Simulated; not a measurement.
ZrN, DFT, PBEsol, all-electron LAPW, scalar-relativistic, run on 1 thread of Arm Neoverse V1 on a shared host.

The cell comes from COD entry 4303945, which wasn't checked; take it as a given geometry. The listed cell was then made from it by scaling, straining or moving an atom.

Command: `dft run input.yaml --threads 1 --pin off --max-ram 3072MiB --backend cpu --events-out ev --progress --plain --runs-dir out`

```yaml
crystal:
  lattice:
    - [0.0456846, 2.3070723, 2.3070723]
    - [2.3070723, 0.0456846, 2.3070723]
    - [2.3070723, 2.3070723, 0.0456846]
  atoms:
    - { symbol: Zr, position: [0.0, 0.0, 0.0] }
    - { symbol: "N", position: [0.5, 0.5, 0.5] }
kpoints:
  mp_grid: { grid: [9, 9, 9] }
  band_path:
    path:
      - [0.0, 0.0, 0.0]
      - [0.5, 0.5, 0.5]
      - [0.2451701269, 0.5, 0.7548298731]
      - [-0.2451701269, 0.2451701269, 0.5]
      - [0.0, 0.0, 0.5]
      - [0.0, 0.0, 0.0]
      - [-0.3725850634, 0.0, 0.3725850634]
      - [0.0, 0.3725850634, 0.6274149366]
      - [0.0, 0.5, 0.5]
    npoints: 5
scf:
  occupations: { method: fermi_dirac, width: 0.01 }
hamiltonian:
  xc: pbesol
  pseudopotentials: { kind: all_electron, lapw: { basis_error: 0.00025 } }
output:
  forces: true
  stress: true
  eigenvalues: true
```

(1) How large is the problem that the program sets up?

(2) About how long does it take, and how much memory does it use?

Results:

(1) 85 irreducible k-points, 331 plane waves at Γ, 23 bands.

(2) 26 s of wall time for 7 SCF iterations, with a peak of 0.41 GiB. Times on shared machines scatter by tens of per cent.
